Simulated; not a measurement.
Input and command of a plane-wave DFT calculation:

```yaml
crystal:
  lattice:
    - [1.9419348037, 1.1440577364, 6.6610305258]
    - [-1.9419348037, 1.1440577364, 6.6610305258]
    - [0.0, -2.2881154728, 6.6610305258]
  atoms:
    - { symbol: Te, position: [0.598, 0.598, 0.598] }
    - { symbol: Te, position: [0.402, 0.402, 0.402] }
    - { symbol: Pt, position: [0.8703333333, 0.8703333333, 0.8703333333] }
    - { symbol: Pt, position: [0.1296666667, 0.1296666667, 0.1296666667] }
basis:
  ecutwfc: 500
kpoints:
  mp_grid: { grid: [12, 12, 12] }
hamiltonian:
  xc: r2scan
scf:
  occupations: { method: gaussian, width: 0.15 }
output:
  forces: true
  stress: true
  eigenvalues: true
```

```bash
dft run input.yaml --threads 1 --pin off --max-ram 2560MiB --backend cpu --events-out ev --progress --plain --runs-dir out
```

Processor: Intel(R) Xeon(R) Platinum 8259CL CPU @ 2.50GHz (Skylake/Cascade Lake), 1 thread, on a host shared with other jobs.

Estimate time, memory and problem size.

About 2.9 min on 1 thread of Intel(R) Xeon(R) Platinum 8259CL CPU @ 2.50GHz (Skylake/Cascade Lake), on a shared host, peak memory 1.7 GiB. It solves 41 bands at 476 k points (the mesh reduced by symmetry) with about 2251 plane waves, in 7 SCF iterations.
